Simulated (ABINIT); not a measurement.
Here is an ABINIT 10.8.3 (patched build) calculation.

Contents of run.abi:

```
# Datasets: ground state, then fixed potential
ndtset 2

# Pseudopotentials
pp_dirpath "./"
pseudos "Ta.GGA_PBE-JTH.xml, C.GGA_PBE-JTH.xml"

# Structure
acell 3*1.0
rprim
     0.0000000000     4.2008611750     4.2008611750
     4.2008611750     0.0000000000     4.2008611750
     4.2008611750     4.2008611750     0.0000000000
ntypat 2
znucl 73 6
natom 2
typat 1 2
xred
     0.0000000000     0.0000000000     0.0000000000
     0.5000000000     0.5000000000     0.5000000000

# Plane-wave basis
ecut 20.0
pawecutdg 40.0

# Exchange and correlation
ixc -109134

# Bands and occupations
occopt 3
tsmear 0.05 eV

# Spin
nspinor 2
nspden 1
pawspnorb 1

# SCF cycle
nstep 100

# Output
iomode 3
prtwf 0
prteig 0
prtebands 0
enunit 1
prtden1 1

# Dataset 1
kptopt1 4
ngkpt1 10 10 10
nshiftk1 1
shiftk1 0.0 0.0 0.0
nband1 26
tolvrs1 1.0e-9

# Dataset 2: bands along G-X-W-K-G-L-U-W-L-K
iscf2 -2
getden2 1
nband2 34
nbdbuf2 2
tolwfr2 1.0e-12
kptopt2 -9
ndivsm2 6
prteig2 1
prtvol2 -3
kptbounds2
     0.0000000000     0.0000000000     0.0000000000
     0.5000000000     0.0000000000     0.5000000000
     0.5000000000     0.2500000000     0.7500000000
     0.3750000000     0.3750000000     0.7500000000
     0.0000000000     0.0000000000     0.0000000000
     0.5000000000     0.5000000000     0.5000000000
     0.6250000000     0.2500000000     0.6250000000
     0.5000000000     0.2500000000     0.7500000000
     0.5000000000     0.5000000000     0.5000000000
     0.3750000000     0.3750000000     0.7500000000
```

Potentials or basis: JTH PAW PBE v2.0.

Launch:

```bash
$ abinit run.abi > log 2>&1
```

(1) What does it give for the band gap on the k mesh?

(2) What does it give for the pressure?

## Answers

(1) none (metal or under the smearing width).

(2) 6.9 GPa.

Caveat: the PAW data sets were made with another functional, which shifts forces and pressure a little.

Cost: the PW91 band structure with spin-orbit coupling behind this (2 atoms in its input) took 2.9 min of wall time on one thread of Arm Neoverse V1. The host was shared with other jobs.
